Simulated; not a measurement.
**ScAg: electron density at the nuclei under pressure**

```yaml
crystal:
  lattice:
    - [3.41200, 0.00000, 0.00000]
    - [0.00000, 3.41200, 0.00000]
    - [0.00000, 0.00000, 3.41200]
  atoms:
    - { symbol: Sc, position: [0.50000, 0.50000, 0.50000] }
    - { symbol: Ag, position: [0.00000, 0.00000, 0.00000] }
```

Atoms are numbered in the order listed.

The cell is COD entry 1509537, as deposited and not checked against the literature; nothing was relaxed.

All numbers below come from an electronic-structure code, DFT, PBEsol, all-electron PAW with datasets made for the crystal, scalar-relativistic.

Sampling and basis: a Γ-centred 10×10×10 k mesh, Fermi–Dirac smearing of 0.05 eV, cutoff 260 eV (chosen by the program for this cell), no spin polarisation.

The contact density is the mean electron density over the nuclear volume; its changes follow the s electrons' response to bonding and compression. Changes below are taken from the unscaled cell, where it is 48475.4 e/Å³ at Sc1, 947043 e/Å³ at Ag2.

The datasets are made afresh for each cell, so very small changes are uncertain.

(1) Does compression raise or lower the contact density at Sc1?

(2) Tabulate the changes with volume.

Answers

(1) It raises it, by 0.80 e/Å³ over the whole range.

(2) 
```json
{"V/V(cell)": "0.9400", "P (GPa)": "3.7", "Δρ(0) Sc1 (e/Å³)": "0.42", "Δρ(0) Ag2 (e/Å³)": "6.95"}
{"V/V(cell)": "0.9600", "P (GPa)": "1.5", "Δρ(0) Sc1 (e/Å³)": "0.28", "Δρ(0) Ag2 (e/Å³)": "4.54"}
{"V/V(cell)": "0.9800", "P (GPa)": "-0.4", "Δρ(0) Sc1 (e/Å³)": "0.14", "Δρ(0) Ag2 (e/Å³)": "2.22"}
{"V/V(cell)": "0.9900", "P (GPa)": "-1.3", "Δρ(0) Sc1 (e/Å³)": "0.07", "Δρ(0) Ag2 (e/Å³)": "1.10"}
{"V/V(cell)": "1.0000", "P (GPa)": "-2.2", "Δρ(0) Sc1 (e/Å³)": "0.00", "Δρ(0) Ag2 (e/Å³)": "0.00"}
{"V/V(cell)": "1.0100", "P (GPa)": "-3.0", "Δρ(0) Sc1 (e/Å³)": "-0.07", "Δρ(0) Ag2 (e/Å³)": "-1.06"}
{"V/V(cell)": "1.0200", "P (GPa)": "-3.7", "Δρ(0) Sc1 (e/Å³)": "-0.13", "Δρ(0) Ag2 (e/Å³)": "-2.11"}
{"V/V(cell)": "1.0400", "P (GPa)": "-5.1", "Δρ(0) Sc1 (e/Å³)": "-0.26", "Δρ(0) Ag2 (e/Å³)": "-4.16"}
{"V/V(cell)": "1.0600", "P (GPa)": "-6.3", "Δρ(0) Sc1 (e/Å³)": "-0.38", "Δρ(0) Ag2 (e/Å³)": "-6.13"}
```

Run times: 9 timed runs behind this (inputs of 2 atoms) needed 8.1 to 9.5 s of wall time each (median 8.4 s), on one thread of Arm Neoverse V1 or Intel Xeon 6975P-C (Granite Rapids). Launch command: `dft run input.yaml --threads 1 --pin off --max-ram 3072MiB --backend cpu --events-out ev --progress --plain --runs-dir out`. The hosts were shared with other jobs. The program was a development build.
